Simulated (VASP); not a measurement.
# CuO (Tenorite) (Cc) in VASP: relaxation of cell and atoms with PBE

Aim: the relaxation of cell and atoms of CuO (Tenorite) with PBE.

All numbers are computed with VASP 6.6.1; they aren't measurements. Logs are shortened: lines on timing, memory, paths and dates and some standing lists are left out, and cuts for length are marked.

### Step 1. Starting point

It takes space group Cc (No. 9, monoclinic). Conventional cell: a = 4.689 Å, b = 3.427 Å, c = 5.132 Å, α = 90.00°, β = 99.65°, γ = 90.00°. Cu (site symmetry 1) has 4 O at 1.91 to 2.02 Å as nearest neighbours. O (site symmetry 1) is surrounded by 4 Cu at 1.91 to 2.02 Å.

### Step 2. Relaxation of cell and atoms, PBE

The input, INCAR:

```
  PREC = Accurate
  ENCUT = 630
  EDIFF = 1E-6
  ISMEAR = -1
  SIGMA = 0.05
  LREAL = F
  LASPH = T
  NELM = 80
  ALGO = Fast
  ISIF = 3
  LWAVE = F
  LCHARG = F
  GGA = PE
  IBRION = 2
  NSW = 40
  EDIFFG = -0.01
```

The input, KPOINTS:

```
Automatic mesh
0
Gamma
  10 10 5
```

The input, POSCAR:

```
CuO
1.0
    2.3446500000     -1.7134000000      0.0000000000
    2.3446500000      1.7134000000      0.0000000000
   -0.8605543552      0.0000000000      5.0594363927
Cu O
2 2
Direct
    0.4968000000      0.0032000000      0.5000000000
    0.0032000000      0.4968000000      0.0000000000
    0.4056000000      0.5714000000      0.7537000000
    0.5714000000      0.4056000000      0.2537000000
```

Potentials or basis: VASP PAW PBE potentials, release 64 (Cu_GW, O_GW).

Command:

```bash
cat potpaw_PBE.64/Cu_GW/POTCAR potpaw_PBE.64/O_GW/POTCAR > POTCAR
mpirun -np 1 vasp_std > vasp.out
```

OUTCAR:

```text
PREC = Accurate
   ENCUT = 630
   EDIFF = 1E-6
   ISMEAR = -1
   LREAL = F
   LASPH = T
   NELM = 80
   ISIF = 3
   GGA = PE
   IBRION = 2
   NSW = 40
   EDIFFG = -0.01

 ion  position               nearest neighbor table
   1  0.497  0.003  0.500-   4 1.91   3 1.93   4 1.98   3 2.02
   2  0.003  0.497  0.000-   3 1.91   4 1.93   3 1.98   4 2.02
   3  0.406  0.571  0.754-   2 1.91   1 1.93   2 1.98   1 2.02
   4  0.571  0.406  0.254-   1 1.91   2 1.93   1 1.98   2 2.02

  LATTYP: Found a base centered monoclinic cell.
 ALAT       =     4.6893000000
 B/A-ratio  =     0.7307700510
 C/A-ratio  =     1.0944277397
 COS(beta)  =    -0.1676807457

  Lattice vectors:

 A1 = (   2.3446500000,  -1.7134000000,   0.0000000000)
 A2 = (   2.3446500000,   1.7134000000,   0.0000000000)
 A3 = (  -0.8605543552,   0.0000000000,   5.0594363927)

Analysis of symmetry for initial positions (statically):
=====================================================================
 Subroutine PRICEL returns:
 Original cell was already a primitive cell.

 Routine SETGRP: Setting up the symmetry group for a
 base centered monoclinic supercell.

 Subroutine GETGRP returns: Found  2 space group operations
 (whereof  1 operations were pure point group operations)
 out of a pool of  4 trial point group operations.

The static configuration has the point symmetry C_1 .
 The point group associated with its full space group is C_1h.

Analysis of symmetry for dynamics (positions and initial velocities):
=====================================================================
 Subroutine PRICEL returns:
 Original cell was already a primitive cell.

 Routine SETGRP: Setting up the symmetry group for a
 base centered monoclinic supercell.

 Subroutine GETGRP returns: Found  2 space group operations
 (whereof  1 operations were pure point group operations)
 out of a pool of  4 trial point group operations.

The dynamic configuration has the point symmetry C_1 .
 The point group associated with its full space group is C_1h.

 Subroutine INISYM returns: Found  2 space group operations
 (whereof  1 operations are pure point group operations),
 and found     1 'primitive' translations

----------------------------------------------------------------------------------------

                                     Primitive cell

  volume of cell :      40.6508

  direct lattice vectors                    reciprocal lattice vectors
     2.344650000 -1.713400000  0.000000000     0.213251445 -0.291817439  0.036271720
     2.344650000  1.713400000  0.000000000     0.213251445  0.291817439  0.036271720
    -0.860554355  0.000000000  5.059436393     0.000000000  0.000000000  0.197650474

  length of vectors
     2.903984019  2.903984019  5.132100000     0.363248171  0.363248171  0.197650474

  position of ions in fractional coordinates (direct lattice)
     0.496800000  0.003200000  0.500000000
     0.003200000  0.496800000  0.000000000
     0.405600000  0.571400000  0.753700000
     0.571400000  0.405600000  0.253700000

  ion indices of the primitive-cell ions
   primitive index   ion index
                 1           1
                 2           2
                 3           3
                 4           4

----------------------------------------------------------------------------------------

 KPOINTS: Automatic mesh

Automatic generation of k-mesh.
 Grid dimensions read from file:
 generate k-points for:   10   10    5

 Generating k-lattice:

  Cartesian coordinates                     Fractional coordinates (reciprocal lattice)
     0.021325144 -0.029181744  0.003627172     0.100000000  0.000000000 -0.000000000
     0.021325144  0.029181744  0.003627172     0.000000000  0.100000000 -0.000000000
     0.000000000  0.000000000  0.039530095     0.000000000  0.000000000  0.200000000

  Length of vectors
     0.036324817  0.036324817  0.039530095

  Shift w.r.t. Gamma in fractional coordinates (k-lattice)
     0.000000000  0.000000000  0.000000000

 Subroutine IBZKPT returns following result:
 ===========================================

 Found    141 irreducible k-points:

 Following reciprocal coordinates:
            Coordinates               Weight
  0.000000  0.000000  0.000000      1.000000
  0.100000  0.000000  0.000000      4.000000
  0.200000  0.000000  0.000000      4.000000
  0.300000  0.000000  0.000000      4.000000
  0.400000 -0.000000  0.000000      4.000000
  0.500000 -0.000000 -0.000000      2.000000
[... 16 lines left out ...]
  0.300000  0.300000  0.000000      2.000000
  0.400000  0.300000 -0.000000      4.000000
 [... further k-points ...]
   k-points           NKPTS =    141   k-points in BZ     NKDIM =    141   number of bands    NBANDS=     21
   number of dos      NEDOS =    301   number of ions     NIONS =      4
   total plane-waves  NPLWV =  24192
   dimension x,y,z NGX =    24 NGY =   24 NGZ =   42
   dimension x,y,z NGXF=    48 NGYF=   48 NGZF=   84
   ions per type =               2   2
   NGX,Y,Z   is equivalent  to a cutoff of  13.74, 13.74, 13.61 a.u.
   NGXF,Y,Z  is equivalent  to a cutoff of  27.48, 27.48, 27.21 a.u.
 SYSTEM =  unknown system
   PREC   = accura    normal or accurate (medium, high low for compatibility)
   ISTART =      0    job   : 0-new  1-cont  2-samecut
   ICHARG =      2    charge: 1-file 2-atom 10-const
   ISPIN  =      1    spin polarized calculation?
   LNONCOLLINEAR =      F non collinear calculations
   LSORBIT =      F    spin-orbit coupling
   LASPH  =      T    aspherical Exc in radial PAW
   ENCUT  =  630.0 eV  46.30 Ry    6.80 a.u.   5.94  5.94 10.50*2*pi/ulx,y,z
   NELM   =     80;   NELMIN=  2; NELMDL= -5     # of ELM steps
   EDIFF  = 0.1E-05   stopping-criterion for ELM
   LREAL  =      F    real-space projection
   EDIFFG = -.1E-01   stopping-criterion for IOM
   NSW    =     40    number of steps for IOM
   IBRION =      2    ionic relax: 0-MD 1-quasi-New 2-CG
   NFREE  =      1    steps in history (QN), initial steepest desc. (CG)
   ISIF   =      3    stress and relaxation
   ISYM   =      2    0-nonsym 1-usesym 2-fastsym
   POTIM  = 0.5000    time-step for ionic-motion
   TEBEG  =    0.0;   TEEND  =   0.0 temperature during run
   PSTRESS=    0.0 pullay stress
   NELECT =      34.0000    total number of electrons
   NUPDOWN=      -1.0000    fix difference up-down
   EMIN   =  10.00;   EMAX   =-10.00  energy-range for DOS
   EFERMI =   0.00;   METHOD = LEGACY
   ISMEAR =    -1;   SIGMA  =   0.05  broadening in eV -4-tet -1-fermi 0-gaus
   EFERMI_NEDOS =   21; number of points for ismear=-14 and -15
   IALGO  =     68    algorithm
   IMIX   =      4    mixing-type and parameters
     AMIX     =   0.40;   BMIX     =  1.00
     AMIX_MAG =   1.60;   BMIX_MAG =  1.00
  volume/ion in A,a.u.               =      10.16        68.58
  Fermi-wavevector in a.u.,A,eV,Ry     =   1.542451  2.914811 32.370388  2.379156
  Thomas-Fermi vector in A             =   2.648254
   LORBIT       =      0    0 simple, 1 ext, 2 COOP (PROOUT), +10 PAW based schemes
   GGA     = PE    functional components
   LHFCALC =     F    Hartree Fock is set to
   AEXX    =    0.0000 exact exchange contribution
   IVDW    =     0    specifies the selected vdW correction
   LEPSILON=     F    determine dielectric tensor
   LRPA    =     F    only Hartree local field effects (RPA)
 conjugate gradient relaxation of ions
 non-spin polarized calculation
 RMM-DIIS sequential band-by-band and
  energy-cutoff  :      630.00
  volume of cell :       40.65
 maximum number of plane-waves:      1482
   NGX = 11   NGY = 11   NGZ = 21

--------------------------------------- Ionic step        1  -------------------------------------------

 number of electron      33.9999994 magnetization

 Free energy of the ion-electron system (eV)
  ---------------------------------------------------
  ext. energy  EPLUGINS =         0.00000000
  ---------------------------------------------------
  free energy    TOTEN  =       -19.59164217 eV

  energy without entropy =      -19.57247280  energy(sigma->0) =      -19.58205749

 E-fermi :   4.3782     XC(G=0): -12.0091

 val. band max:        4.3618043193   @ k =  -0.2000   0.3000   0.4000
 cond. band min:       4.3811100860   @ k =  -0.4000   0.2000   0.4000
 fundamental gap:      0.0193057667
 Fermi energy:         4.3782243726

 k-point     1 :       0.0000    0.0000    0.0000
  band No.  band energies     occupation
      1     -15.5481      2.00000
      2     -14.2357      2.00000
      3      -3.7585      2.00000
      4      -1.1662      2.00000
      5      -0.8049      2.00000
      6       0.9956      2.00000
[... 565 lines left out ...]
     20      10.8615      0.00000
     21      13.3291      0.00000

 [... further k-points ...]

------------------------ aborting loop because EDIFF is reached ----------------------------------------

  FORCE on cell =-STRESS in cart. coord.  units (eV):
  Direction    XX          YY          ZZ          XY          YZ          ZX
  --------------------------------------------------------------------------------------
  -------------------------------------------------------------------------------------
  Total        1.1351073      1.4171979      0.9898267      0.0000000      0.0000000     -0.4222886
  in kB       44.7382086     55.8562984     39.0122340      0.0000000      0.0000000    -16.6437435
  external PRESSURE =      46.5355803 kB  Pullay stress =       0.0000000 kB
[... 95 lines left out ...]
  FREE ENERGIE OF THE ION-ELECTRON SYSTEM (eV)
  ---------------------------------------------------
  free  energy   TOTEN  =       -19.6536958302 eV

  energy  without entropy=      -19.6342443613  energy(sigma->0) =      -19.64397010

[... ionic steps 4 to 28 ...]

--------------------------------------- Ionic step       29  -------------------------------------------

 number of electron      34.0000002 magnetization

------------------------ aborting loop because EDIFF is reached ----------------------------------------
[... 71 lines left out ...]
--------------------------------------- Ionic step       31  -------------------------------------------

 number of electron      34.0000001 magnetization

 Free energy of the ion-electron system (eV)
  ---------------------------------------------------
  ext. energy  EPLUGINS =         0.00000000
  ---------------------------------------------------
  free energy    TOTEN  =       -19.80197907 eV

  energy without entropy =      -19.78120716  energy(sigma->0) =      -19.79159311

 E-fermi :   3.6385     XC(G=0): -11.3967

 val. band max:        3.6364792039   @ k =  -0.3000   0.5000   0.4000
 cond. band min:       3.6419843066   @ k =   0.3000   0.1000   0.0000
 fundamental gap:      0.0055051027
 Fermi energy:         3.6385262701

 k-point     1 :       0.0000    0.0000    0.0000
  band No.  band energies     occupation
      1     -16.1235      2.00000
      2     -14.8228      2.00000
      3      -4.4169      2.00000
      4      -1.7943      2.00000
      5      -1.7040      2.00000
      6      -0.0457      2.00000
[... 565 lines left out ...]
     20       9.2756      0.00000
     21      12.7329      0.00000

 [... further k-points ...]

------------------------ aborting loop because EDIFF is reached ----------------------------------------

  FORCE on cell =-STRESS in cart. coord.  units (eV):
  Direction    XX          YY          ZZ          XY          YZ          ZX
  --------------------------------------------------------------------------------------
  -------------------------------------------------------------------------------------
  Total       -0.0281351     -0.0276814     -0.0396000      0.0000000      0.0000000      0.0030354
  in kB       -1.0129249     -0.9965898     -1.4256867      0.0000000      0.0000000      0.1092802
  external PRESSURE =      -1.1450671 kB  Pullay stress =       0.0000000 kB
[... 19 lines left out ...]
  FREE ENERGIE OF THE ION-ELECTRON SYSTEM (eV)
  ---------------------------------------------------
  free  energy   TOTEN  =       -19.8019790706 eV

  energy  without entropy=      -19.7812071552  energy(sigma->0) =      -19.79159311

 reached required accuracy - stopping structural energy minimisation
```

Wall time 17 min (1 thread of Intel Xeon 6975P-C (Granite Rapids), shared host); peak memory 0.3 GiB.

What came out:

```
Free energy                            : -19.8020 eV
Relaxed volume                         : 11.13 Å³/atom
Relaxed cell                           : a = 2.942 Å, b = 2.942 Å, c = 5.149 Å, α = 90.68°, β = 90.68°, γ = 87.49°
Space group after relaxing (to 0.05 Å) : C2/c (No. 15)
Energy gained by relaxing              : 52.6 meV/atom
Ionic steps                            : 31
Pressure after relaxing                : -0.1 GPa
Largest force after relaxing           : 0.010 eV/Å
Band gap on the k mesh                 : none (metal or under the smearing width)
```

Forces on the atoms (eV/Å):
```
Cu  -0.002  0.003  0.009
Cu  -0.002 -0.003  0.009
O    0.002 -0.004 -0.009
O    0.002  0.004 -0.009
```

The path:
| step | energy change (eV) | largest force (eV/Å) | pressure (GPa) | volume (Å³) |
| --- | --- | --- | --- | --- |
| 1 | 0.0000 | 0.7590 | 4.65 | 40.65 |
| 2 | -0.0589 | 0.3064 | -2.82 | 42.41 |
| 3 | -0.0621 | 0.2991 | -1.65 | 42.06 |
| 4 | -0.0778 | 0.2146 | 0.75 | 41.69 |
| 5 | -0.0794 | 0.2157 | 1.82 | 41.54 |
| 6 | -0.0938 | 0.1771 | 1.43 | 41.86 |
| 7 | -0.1241 | 0.0580 | 0.58 | 42.78 |
| 8 | -0.1233 | 0.2724 | -0.48 | 44.53 |
| 9 | -0.1338 | 0.1257 | 0.09 | 43.63 |
| 10 | -0.1525 | 0.0665 | -0.71 | 44.05 |
| 11 | -0.1831 | 0.1279 | -2.88 | 45.19 |
| 12 | -0.2025 | 0.0842 | 0.60 | 44.25 |
| 13 | -0.2027 | 0.0835 | 0.94 | 44.16 |
| 14 | -0.2063 | 0.0817 | 0.28 | 44.31 |
| 15 | -0.2066 | 0.0935 | 0.06 | 44.36 |
| 16 | -0.2076 | 0.0435 | -0.18 | 44.43 |
| 17 | -0.2077 | 0.0405 | -0.17 | 44.45 |
| 18 | -0.2082 | 0.0259 | 0.04 | 44.38 |
| 19 | -0.2084 | 0.0194 | 0.29 | 44.33 |
| 20 | -0.2088 | 0.0107 | 0.06 | 44.42 |
| 21 | -0.2090 | 0.0203 | -0.05 | 44.49 |
| 22 | -0.2090 | 0.0491 | -0.57 | 44.64 |
| 23 | -0.2091 | 0.0327 | -0.30 | 44.56 |
| 24 | -0.2093 | 0.0308 | -0.25 | 44.56 |
| 25 | -0.2098 | 0.0271 | -0.19 | 44.55 |
| 26 | -0.2098 | 0.0286 | 0.00 | 44.55 |
| 27 | -0.2100 | 0.0266 | -0.09 | 44.55 |
| 28 | -0.2102 | 0.0101 | -0.02 | 44.51 |
| 29 | -0.2103 | 0.0177 | 0.10 | 44.48 |
| 30 | -0.2103 | 0.0029 | -0.11 | 44.51 |
| 31 | -0.2103 | 0.0096 | -0.11 | 44.50 |

Final structure:
```
Cu O
1.0
     2.11970   -2.03393    0.15101
     2.11970    2.03393    0.15101
    -0.45007    0.00000    5.12901
Cu O
2 2
Cartesian
  2.9295 1.0167 2.7984
  3.1545 -1.0167 0.2339
  1.7568 0.0184 4.0059
  1.9818 -0.0184 1.4413
```

Levels at points of the mesh, in eV from the Fermi level:
| k point | band 15 | band 16 | band 17 | band 18 | band 19 | band 20 |
| --- | --- | --- | --- | --- | --- | --- |
| (0.00, 0.00, 0.00) | -2.26 | -1.88 | 0.64 | 0.74 | 1.41 | 6.10 |
| (0.50, 0.00, 0.00) | -1.55 | -1.48 | 0.23 | 0.48 | 3.74 | 5.87 |
| (0.50, 0.50, 0.00) | -1.59 | -1.19 | -1.16 | 1.14 | 2.17 | 7.21 |

Caveat: the run has no spin polarisation; semilocal functionals often make such compounds metallic where correlation or magnetic order opens a gap, which also shifts bond lengths. With open d or f shells a metallic result of PBE can be an artefact of self-interaction; +U or a hybrid may open a gap.

### Step 3. For comparison

An earlier run on the cell as given: functional PBEsol; potentials or basis VASP PAW PBE potentials, release 64 (Cu, O); cutoff 520 eV; k mesh 10 × 10 × 5; occupations fermi-dirac, width 0.05 eV; no spin polarisation.

* Pressure: -2.0 GPa
* Largest force: 0.756 eV/Å
* Band gap on the k mesh: none (metal or under the smearing width)
